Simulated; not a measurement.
## TlBiTe$_{2}$

```xyz
4
Lattice="2.2764 1.3143 7.9638 -2.2764 1.3143 7.9638 0.0000 -2.6286 7.9638" Properties=species:S:1:pos:R:3 pbc="T T T"
Tl    0.0000    0.0000   11.9457
Bi    0.0000    0.0000    0.0000
Te    0.0000    0.0000   17.6955
Te    0.0000    0.0000    6.1959
```

Atoms are numbered in the order listed.

Structure from Materials Project entry mp-27438 (possibly hypothetical), not relaxed further.

Spin–orbit coupling is left out, though it moves levels of the heavy atoms by tenths of an eV or more.

Methods: DFT, PBEsol, all-electron LAPW, scalar-relativistic; DFT, PBEsol, PAW with the program's default frozen-core files, scalar-relativistic; DFT, PBEsol, all-electron PAW with datasets made for the crystal, scalar-relativistic.

For LAPW: a Γ-centred 8×8×8 k mesh, Fermi–Dirac smearing of 0.03 eV, basis error target 0.5 meV/atom, no spin polarisation. PAW takes a cutoff of 420 eV at this cell (files made with PBE, cores remade for this functional). The crystal-made all-electron datasets (AE datasets) take a cutoff of 240 eV at this cell. The runs share mesh, smearing and spin set-up. Values come from LAPW unless marked.

Spin–orbit coupling is left out, which moves gradients at and beside heavy atoms by some per cent and at worst by a factor of two.

```yaml
Pressure_at_this_cell: -1.66 GPa
Field_gradients_Vzz_crystal-made_datasets: Tl1 -4.87 (η = 0.00), Bi2 -1.74 (η = 0.00), Te3 -1.45 (η = 0.00) in 10²¹ V/m²
Löwdin_charges_with_0.10_e_of_the_cell_spilling_out_of_the_atomic_basis_so_their_sizes_and_signs_hang_on_that_basis: Tl1 -0.09, Bi2 0.41, Te3 -0.11 e
Bader_charges_from_the_PAW_run: Tl1 +0.40, Bi2 +0.73, Te3 -0.57 e
Smallest_direct_gap_on_the_path: 0.39 eV
Volume_per_atom: 241.2 bohr³
```

(1) Band gap: what does the calculation give?

(2) Stress xx, yy, zz (compression positive): what does the calculation give?

Answers

(1) 0.37 eV (so small a gap may close at points that the mesh and path miss).

(2) -1.59, -1.59, -1.80 GPa.

Time and hardware: 3 timed runs behind this (inputs of 4 atoms) took 51 s to 3.4 min of wall time each, on one thread (processor not recorded). The program was a development build.
